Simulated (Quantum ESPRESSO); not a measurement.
NbAl3: equation of state with PBE

NbAl3:

```
CELL_PARAMETERS angstrom
-1.91698 1.91698 4.29245
1.91698 -1.91698 4.29245
1.91698 1.91698 -4.29245
ATOMIC_POSITIONS crystal
Nb 0.00000 0.00000 0.00000
Al 0.25000 0.75000 0.50000
Al 0.75000 0.25000 0.50000
Al 0.50000 0.50000 0.00000
```

The cell comes from a database or a generator and needn't be the stable form of this composition.

```
Program             : Quantum ESPRESSO 7.5
Task                : equation of state
Functional          : PBE
Potentials or basis : PseudoDojo 0.4.1 SR PBE standard
Cutoff              : 1116 eV
Density cutoff      : 4463 eV
k mesh              : 10 × 10 × 10
Occupations         : fermi-dirac, width 0.05 eV
Spin                : no spin polarisation
```

```
Equilibrium volume                        : 15.99 Å³/atom
Bulk modulus at fixed shape and positions : 127 GPa
Pressure derivative of the bulk modulus   : 4.1
```

Energy against volume, from the lowest point:
```
volume (Å³/atom)  energy (meV/atom)
          14.828              37.90
          15.143              19.35
          15.459               7.25
          15.774               0.99
          16.089               0.00
          16.405               3.79
          16.720              11.90
```

All runs of the series together: 33 min on 1 thread of Arm Neoverse V1 (shared host).

Caveat: the cell was scaled at fixed shape and fractional positions, which overstates the stiffness of a crystal with free parameters, most of all of layers and chains.
